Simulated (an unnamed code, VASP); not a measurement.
# Two plane-wave programs on MgSe

Contents of INCAR:

```
  ALGO = Normal
  EDIFF = 1E-6
  EDIFFG = -0.001
  ENCUT = 600
  GGA = PE
  IBRION = 2
  ISIF = 3
  ISMEAR = 0
  LASPH = True
  LCHARG = False
  LREAL = False
  LWAVE = False
  NELM = 100
  NSW = 80
  PREC = Accurate
  SIGMA = 0.01
```

File KPOINTS:

```
k-points
0
Gamma
  8 8 8
```

Contents of POSCAR:

```
MgSe
1.0
    0.0000000000      2.9974986269      2.9974986269
    2.9974986269      0.0000000000      2.9974986269
    2.9974986269      2.9974986269      0.0000000000
Mg Se
1 1
Direct
    0.0000000000      0.0000000000      0.0000000000
    0.2500000000      0.2500000000      0.2500000000
```

Input for the unnamed code:

```yaml
crystal:
  lattice:
    - [0.0, 2.9974986269, 2.9974986269]
    - [2.9974986269, 0.0, 2.9974986269]
    - [2.9974986269, 2.9974986269, 0.0]
  atoms:
    - { symbol: Mg, position: [0.0, 0.0, 0.0] }
    - { symbol: Se, position: [0.25, 0.25, 0.25] }
basis:
  ecutwfc: 420
kpoints:
  mp_grid: { grid: [8, 8, 8] }
hamiltonian:
  xc: pbe
scf:
  occupations: { method: fixed }
output:
  forces: true
  stress: true
  eigenvalues: true
relax:
  adjacent_minimum: "off"
  f_tol: 0.001
  max_steps: 60
  cell: { stress_tol: 0.01 }
```

Alike in both runs: task relaxation of cell and atoms; functional PBE; k mesh 8 × 8 × 8; no spin polarisation.

|  | VASP | unnamed code |
| --- | --- | --- |
| version | VASP 6.6.1 | unnamed code |
| potentials or method | VASP PAW PBE potentials, release 64 (Mg, Se) | scalar-relativistic, plane waves, PAW |
| plane-wave cutoff (eV) | 600 | 420 |
| occupations | gaussian, width 0.01 eV | fixed |
| valence electrons in the cell | 8 | 26 |

The unnamed code gave:

```
gap on the k mesh at the Fermi level, each at its own relaxed structure (eV) : 2.54
relaxed volume (Å³/atom)                                                     : 26.93
relaxed cell length with the largest relative difference (Å)                 : 4.239
```

**Question.** Which values does VASP return?

**Answer.** gap on the k mesh at the Fermi level, each at its own relaxed structure (eV): 2.54; relaxed volume (Å³/atom): 26.91; relaxed cell length with the largest relative difference (Å): 4.238.

The two sets of potentials don't hold the same shells in valence.

Time and hardware:

- unnamed code: 10 s of wall time on 1 thread of an Arm Neoverse N1, started by `dft run input.yaml --threads 1 --pin off --max-ram 1228MiB --backend cpu --events-out ev --progress --plain --runs-dir out`.

Each time is that of a single run on a host shared with other jobs, which can slow it. The unnamed code's time covers its whole relaxation, of 2 steps. The unnamed code was a development build. These times show the scale of the cost.
